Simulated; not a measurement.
# HgSe (F-43m): settings compared, part 2 of 2

The steps go on from the part before.

## (4) Single point, LDA, 26.38 Å³/atom (volume scaled by 0.94)

input.yaml reads:

```yaml
crystal:
  lattice:
    - [0.0, 2.9769621844, 2.9769621844]
    - [2.9769621844, 0.0, 2.9769621844]
    - [2.9769621844, 2.9769621844, 0.0]
  atoms:
    - { symbol: Hg, position: [0.0, 0.0, 0.0] }
    - { symbol: Se, position: [0.75, 0.75, 0.75] }
hamiltonian:
  xc: lda
  pseudopotentials: { kind: paw }
kpoints:
  mp_grid: { grid: [8, 8, 8] }
scf:
  occupations: { method: fermi_dirac, width: 0.05 }
output:
  forces: true
  stress: true
  eigenvalues: true
  write_density: true
  write_potential: true
  elf: true
  volumetric_format: npy
```

The run is started by

```
$ dft run input.yaml --threads 2 --pin off --max-ram 5632MiB --backend cpu --events-out ev --progress --plain --runs-dir out
```

It took 2.4 s on 2 threads of AMD EPYC 7R43 (Zen 3), shared host; peak memory 0.4 GiB.

It converged, with:

```yaml
Free_energy: -18906.0262 eV
Pressure: 3.6 GPa
Band_gap_on_the_k_mesh: none (metal or under the smearing width)
```

Caveat: the PAW data sets come from PBE, with cores solved anew for the run's functional, which leaves a small shift of forces and pressure.

## (5) Single point, LDA, 26.94 Å³/atom (volume scaled by 0.96)

input.yaml reads:

```yaml
crystal:
  lattice:
    - [0.0, 2.9979273976, 2.9979273976]
    - [2.9979273976, 0.0, 2.9979273976]
    - [2.9979273976, 2.9979273976, 0.0]
  atoms:
    - { symbol: Hg, position: [0.0, 0.0, 0.0] }
    - { symbol: Se, position: [0.75, 0.75, 0.75] }
hamiltonian:
  xc: lda
  pseudopotentials: { kind: paw }
kpoints:
  mp_grid: { grid: [8, 8, 8] }
scf:
  occupations: { method: fermi_dirac, width: 0.05 }
output:
  forces: true
  stress: true
  eigenvalues: true
```

The run is started by

```
$ dft run input.yaml --threads 2 --pin off --max-ram 5632MiB --backend cpu --events-out ev --progress --plain --runs-dir out
```

Wall time 2 s (2 threads of AMD EPYC 7R43 (Zen 3), shared host); peak memory 0.38 GiB.

The run converged. Its results:

```
Free energy            : -18906.0462 eV
Pressure               : 2.1 GPa
Band gap on the k mesh : none (metal or under the smearing width)
```

Caveat: the PAW data sets come from PBE, with cores solved anew for the run's functional, which leaves a small shift of forces and pressure.

## (6) Single point, LDA, 27.51 Å³/atom (volume scaled by 0.98)

Edit input.yaml of step 5 so:

```diff
@@ -2,5 +2,5 @@
   lattice:
-    - [0.0, 2.9979273976, 2.9979273976]
-    - [2.9979273976, 0.0, 2.9979273976]
-    - [2.9979273976, 2.9979273976, 0.0]
+    - [0.0, 3.0186034123, 3.0186034123]
+    - [3.0186034123, 0.0, 3.0186034123]
+    - [3.0186034123, 3.0186034123, 0.0]
   atoms:
```

Potentials or basis: built-in PAW.

The run is started by

```
$ dft run input.yaml --threads 2 --pin off --max-ram 5632MiB --backend cpu --events-out ev --progress --plain --runs-dir out
```

Wall time 2 s (2 threads of AMD EPYC 7R43 (Zen 3), shared host); peak memory 0.39 GiB.

Results (log left out):

| Item | Value |
| --- | --- |
| Free energy | -18906.0563 eV |
| Pressure | 0.8 GPa |
| Band gap on the k mesh | none (metal or under the smearing width) |

Caveat: the PAW data sets come from PBE, with cores solved anew for the run's functional, which leaves a small shift of forces and pressure.

## (7) Single point, LDA, 28.07 Å³/atom

Edit input.yaml of step 6 so:

```diff
@@ -2,5 +2,5 @@
   lattice:
-    - [0.0, 3.0186034123, 3.0186034123]
-    - [3.0186034123, 0.0, 3.0186034123]
-    - [3.0186034123, 3.0186034123, 0.0]
+    - [0.0, 3.039, 3.039]
+    - [3.039, 0.0, 3.039]
+    - [3.039, 3.039, 0.0]
   atoms:
@@ -19 +19,5 @@
   eigenvalues: true
+  write_density: true
+  write_potential: true
+  elf: true
+  volumetric_format: npy
```

The run is started by

```
$ dft run input.yaml --threads 2 --pin off --max-ram 5632MiB --backend cpu --events-out ev --progress --plain --runs-dir out
```

Run time: 2.7 s. Hardware: 2 threads of AMD EPYC 7R43 (Zen 3), shared host; peak memory 0.4 GiB.

The run converged. Its results:

```
Free energy            : -18906.0575 eV
Pressure               : -0.4 GPa
Band gap on the k mesh : none (metal or under the smearing width)
```

Caveat: the PAW data sets come from PBE, with cores solved anew for the run's functional, which leaves a small shift of forces and pressure.

## (8) Single point, LDA, 28.63 Å³/atom (volume scaled by 1.02)

Edit input.yaml of step 7 so:

```diff
@@ -2,5 +2,5 @@
   lattice:
-    - [0.0, 3.039, 3.039]
-    - [3.039, 0.0, 3.039]
-    - [3.039, 3.039, 0.0]
+    - [0.0, 3.0591264144, 3.0591264144]
+    - [3.0591264144, 0.0, 3.0591264144]
+    - [3.0591264144, 3.0591264144, 0.0]
   atoms:
@@ -19,5 +19 @@
   eigenvalues: true
-  write_density: true
-  write_potential: true
-  elf: true
-  volumetric_format: npy
```

The run is started by

```
$ dft run input.yaml --threads 2 --pin off --max-ram 5632MiB --backend cpu --events-out ev --progress --plain --runs-dir out
```

It took 2 s on 2 threads of AMD EPYC 7R43 (Zen 3), shared host; peak memory 0.39 GiB.

It converged, with:

* Free energy: -18906.0509 eV
* Pressure: -1.5 GPa
* Band gap on the k mesh: none (metal or under the smearing width)

Caveat: the PAW data sets come from PBE, with cores solved anew for the run's functional, which leaves a small shift of forces and pressure.

## (9) Single point, LDA, 29.19 Å³/atom (volume scaled by 1.04)

Edit input.yaml of step 8 so:

```diff
@@ -2,5 +2,5 @@
   lattice:
-    - [0.0, 3.0591264144, 3.0591264144]
-    - [3.0591264144, 0.0, 3.0591264144]
-    - [3.0591264144, 3.0591264144, 0.0]
+    - [0.0, 3.0789914282, 3.0789914282]
+    - [3.0789914282, 0.0, 3.0789914282]
+    - [3.0789914282, 3.0789914282, 0.0]
   atoms:
```

Potentials or basis: built-in PAW.

The run is started by

```
$ dft run input.yaml --threads 2 --pin off --max-ram 5632MiB --backend cpu --events-out ev --progress --plain --runs-dir out
```

It took 2.3 s on 2 threads of AMD EPYC 7R43 (Zen 3), shared host; peak memory 0.39 GiB.

The run converged. Its results:

```yaml
Free_energy: -18906.0373 eV
Pressure: -2.4 GPa
Band_gap_on_the_k_mesh: none (metal or under the smearing width)
```

Caveat: the PAW data sets come from PBE, with cores solved anew for the run's functional, which leaves a small shift of forces and pressure.

## (10) Single point, LDA, 29.75 Å³/atom (volume scaled by 1.06)

Edit input.yaml of step 9 so:

```diff
@@ -2,5 +2,5 @@
   lattice:
-    - [0.0, 3.0789914282, 3.0789914282]
-    - [3.0789914282, 0.0, 3.0789914282]
-    - [3.0789914282, 3.0789914282, 0.0]
+    - [0.0, 3.0986033673, 3.0986033673]
+    - [3.0986033673, 0.0, 3.0986033673]
+    - [3.0986033673, 3.0986033673, 0.0]
   atoms:
```

The run is started by

```
$ dft run input.yaml --threads 2 --pin off --max-ram 5632MiB --backend cpu --events-out ev --progress --plain --runs-dir out
```

It took 2.5 s on 2 threads of AMD EPYC 7R43 (Zen 3), shared host; peak memory 0.4 GiB.

It converged, with:

```
Free energy            : -18906.0176 eV
Pressure               : -3.2 GPa
Band gap on the k mesh : none (metal or under the smearing width)
```

Caveat: the PAW data sets come from PBE, with cores solved anew for the run's functional, which leaves a small shift of forces and pressure.

## (11) Equation of state, LDA

Potentials or basis: built-in PAW.

This step only gathers the single runs of the series.

Results:

| Property | Result |
| --- | --- |
| Equilibrium volume | 27.87 Å³/atom |
| Bulk modulus | 58 GPa |
| Pressure derivative of the bulk modulus | 5.0 |

Energy against volume, from the lowest point:
| volume (Å³/atom) | energy (meV/atom) |
| --- | --- |
| 26.383 | 15.66 |
| 26.944 | 5.64 |
| 27.505 | 0.62 |
| 28.067 | 0.00 |
| 28.628 | 3.31 |
| 29.189 | 10.09 |
| 29.751 | 19.94 |

## (12) Overview

| task | level | points for each segment of the path | gap on the mesh (eV) | pressure (GPa) |
| --- | --- | --- | --- | --- |
| band structure | LDA | 14 | none | -0.4 |
| band structure | PBE | 14 | none | 4.7 |
| equation of state | LDA | - | - | - |

Alike in all rows: potentials or basis built-in PAW; no spin polarisation; cell as given; k mesh 8 × 8 × 8; cutoff (eV) 420; smearing fermi-dirac 0.05 eV.

Caveats: spin-orbit coupling is left out, which moves the levels of the heavy elements (some runs); the PAW data sets come from PBE, with cores solved anew for the run's functional, which leaves a small shift of forces and pressure (some runs).

Absolute energies hang on the potentials; compare differences alone.

## (13) How close it comes

Step 11. A measured bulk modulus of HgSe is 51.6 GPa (quoted in “The pseudo-binary mercury chalcogenide alloy HgSe0.7S0.3 at high pressure: a mechanism of the zinc blende/cinnabar reconstructive phase transition”, 2002, arxiv:cond-mat/0209548); the calculated 58 GPa misses it by +12.1 %. The fit is for a static lattice scaled at fixed shape and fixed fractional positions.
